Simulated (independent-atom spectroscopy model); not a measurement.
Calculated thin-foil intensities (RBEB ionisation, xraylib yields and rates) for an ideal detector. Only a fixed set of main lines is modelled (Kα, Kβ; from Sc Lℓ, Lη, Lα, Lβ1-4,6,15, Lγ1-3; from Gd Mα and Mβ, which are rough), and Siegbahn partners within 80 eV are merged at their weighted mean. Lines under 0.5 % are left out. Conditions: 60 keV beam, spectrum up to 10 keV.

Q: Every element of the compound shows at least one peak. Which elements are present, and in what ratio?

```tsv
energy (keV)	relative intensity
2.270	93.2
2.362	48.7
3.188	2.2
3.335	3.8
3.437	0.72
3.604	58.4
3.606	1.3
3.768	100.0
3.844	25.3
3.915	9.6
4.029	44.6
4.101	7.4
4.101	18.2
4.173	0.79
4.302	13.3
4.349	3.3
4.572	6.1
4.600	2.0
4.829	3.8
8.953	2.1
```

In this model the signal per atom, relative to the largest, is 1.00 for the peak at 2.270, 0.626 for the peak at 3.604, 0.537 for the peak at 3.768.

A: TlSbTe₂. Assignments: 2.270 Tl Mα1,2, 2.362 Tl Mβ, 3.188 Sb Lℓ, 3.335 Te Lℓ, 3.437 Sb Lη, 3.604 Sb Lα1,2, 3.606 Te Lη, 3.768 Te Lα1,2, 3.844 Sb Lβ1, 3.915 Sb Lβ3,4, 4.029 Te Lβ1, 4.101 Sb Lβ2,15, 4.101 Te Lβ3,4, 4.173 Te Lβ6, 4.302 Te Lβ2,15, 4.349 Sb Lγ1, 4.572 Te Lγ1, 4.600 Sb Lγ2,3, 4.829 Te Lγ2,3, 8.953 Tl Lℓ. Intensity over signal per atom gives Tl 93.2/1.00 ≈ 93, Sb 58.4/0.626 ≈ 93, Te 100.0/0.537 ≈ 190, in the ratio 1 : 1 : 2.
